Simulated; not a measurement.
Density of states of a Li3Ga2 cell (a random packing of atoms, relaxed), per eV and atom, broadened by Gaussian smearing of width 0.1 eV and averaged over bins of 0.2 eV, from 8 eV under the Fermi level at most up to where the solved bands end.

Computed with an electronic-structure code, DFT PBE, scalar-relativistic, plane waves, PAW.

Plane waves to 420 eV, a k mesh through Γ of 6×5×5 on the computed 15-atom cell and Gaussian smearing (0.10 eV); no spin polarisation.

```yaml
crystal:
  lattice:
    - [5.87410, 0.16310, -0.00705]
    - [0.15151, 6.57630, 0.10541]
    - [-0.02274, 0.09570, 6.43380]
  atoms:
    - { symbol: Li, position: [0.17739, 0.46803, 0.26339] }
    - { symbol: Li, position: [0.70289, 0.99217, 0.75399] }
    - { symbol: Li, position: [0.68132, 0.47524, 0.25336] }
    - { symbol: Li, position: [0.20057, 0.98776, 0.76206] }
    - { symbol: Li, position: [0.44014, 0.73355, 0.48856] }
    - { symbol: Li, position: [0.17671, 0.05763, 0.29710] }
    - { symbol: Li, position: [0.17673, 0.54993, 0.80301] }
    - { symbol: Li, position: [0.68451, 0.07217, 0.29789] }
    - { symbol: Li, position: [0.90155, 0.78965, 0.06998] }
    - { symbol: Ga, position: [0.42700, 0.28899, 0.57017] }
    - { symbol: Ga, position: [0.42768, 0.24661, 0.98428] }
    - { symbol: Ga, position: [0.94216, 0.25395, 0.98546] }
    - { symbol: Ga, position: [0.66404, 0.56057, 0.80898] }
    - { symbol: Ga, position: [0.94472, 0.74200, 0.49157] }
    - { symbol: Ga, position: [0.93393, 0.29895, 0.56636] }
```

```csv
E − E_F (eV),total,Ga 4p,Ga 4s,Li 2s,Li 1s
-7.95,0.014,0.004,0.007,0.003,0.000
-7.75,0.059,0.016,0.031,0.010,0.001
-7.55,0.051,0.016,0.028,0.007,0.001
-7.35,0.135,0.039,0.075,0.018,0.002
-7.15,0.162,0.043,0.087,0.027,0.003
-6.95,0.147,0.034,0.083,0.026,0.003
-6.75,0.159,0.039,0.091,0.025,0.003
-6.55,0.179,0.047,0.099,0.029,0.003
-6.35,0.264,0.070,0.157,0.031,0.003
-6.15,0.158,0.040,0.098,0.017,0.002
-5.95,0.186,0.052,0.108,0.022,0.002
-5.75,0.162,0.045,0.094,0.019,0.002
-5.55,0.202,0.054,0.128,0.016,0.002
-5.35,0.156,0.046,0.095,0.011,0.001
-5.15,0.125,0.043,0.069,0.011,0.001
-4.95,0.182,0.056,0.107,0.015,0.002
-4.75,0.273,0.079,0.160,0.028,0.003
-4.55,0.185,0.055,0.108,0.019,0.002
-4.35,0.157,0.050,0.091,0.013,0.001
-4.15,0.119,0.044,0.064,0.008,0.001
-3.95,0.015,0.005,0.008,0.001,0.000
-3.75,0.066,0.027,0.034,0.003,0.000
-3.55,0.066,0.026,0.035,0.003,0.000
-3.35,0.022,0.011,0.009,0.001,0.000
-3.15,0.116,0.079,0.021,0.012,0.003
-2.95,0.178,0.121,0.023,0.026,0.005
-2.75,0.209,0.145,0.015,0.040,0.006
-2.55,0.374,0.272,0.027,0.060,0.009
-2.35,0.409,0.304,0.033,0.057,0.008
-2.15,0.308,0.226,0.027,0.044,0.005
-1.95,0.335,0.252,0.021,0.049,0.004
-1.75,0.321,0.242,0.021,0.045,0.003
-1.55,0.359,0.273,0.027,0.043,0.003
-1.35,0.387,0.298,0.030,0.040,0.003
-1.15,0.438,0.338,0.035,0.042,0.003
-0.95,0.416,0.318,0.032,0.041,0.002
-0.75,0.422,0.318,0.030,0.048,0.002
-0.55,0.295,0.220,0.021,0.034,0.001
-0.35,0.222,0.156,0.020,0.029,0.001
-0.15,0.237,0.156,0.029,0.032,0.001
0.05,0.305,0.200,0.037,0.041,0.001
0.25,0.264,0.171,0.030,0.036,0.001
0.45,0.229,0.147,0.022,0.033,0.001
0.65,0.218,0.128,0.024,0.038,0.001
0.85,0.358,0.213,0.042,0.052,0.002
1.05,0.372,0.214,0.044,0.056,0.002
1.25,0.336,0.186,0.049,0.049,0.001
1.45,0.323,0.166,0.056,0.052,0.001
1.65,0.284,0.134,0.045,0.056,0.001
1.85,0.263,0.121,0.036,0.056,0.001
2.05,0.268,0.117,0.037,0.060,0.001
2.25,0.332,0.139,0.040,0.078,0.002
```

The columns after the total are the largest Löwdin projections on the valence shells of the potentials, so they needn't add up, and the weight of a shell that a potential lacks goes to other orbitals. The cell has no gap on the mesh.

Cost: 2 runs of about 4.7 core-minutes in all (earlier runs that led there not counted), on Intel Xeon Platinum 8375C (Ice Lake) (shared hosts).